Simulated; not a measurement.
**SnPt3: equation of state with LDA**

Crystal: SnPt3.

```
CELL_PARAMETERS angstrom
4.00000 0.00000 0.00000
0.00000 4.00000 0.00000
0.00000 0.00000 4.00000
ATOMIC_POSITIONS crystal
Pt 0.50000 0.50000 0.00000
Pt 0.50000 0.00000 0.50000
Pt 0.00000 0.50000 0.50000
Sn 0.00000 0.00000 0.00000
```

```yaml
Program: an electronic-structure code
Task: equation of state
Functional: LDA
Potentials_or_basis: built-in PAW
Cutoff: 420 eV
Density_cutoff: 1680 eV
k_mesh: 7 × 7 × 7
Occupations: fermi-dirac, width 0.05 eV
Spin: no spin polarisation
```

* Equilibrium volume: 15.76 Å³/atom
* Bulk modulus: 245 GPa
* Pressure derivative of the bulk modulus: 5.4

Energy against volume, from the lowest point:
```csv
volume (Å³/atom),energy (meV/atom)
15.040,27.23
15.360,7.77
15.680,0.00
16.000,2.48
16.320,14.01
16.640,33.47
16.960,59.86
```

All runs of the series together: 14 s on 2 threads of Arm Neoverse V1, with other jobs on the host.

The run has no spin-orbit coupling, so splittings on Pt are missing. LDA usually gives volumes a few per cent too small.
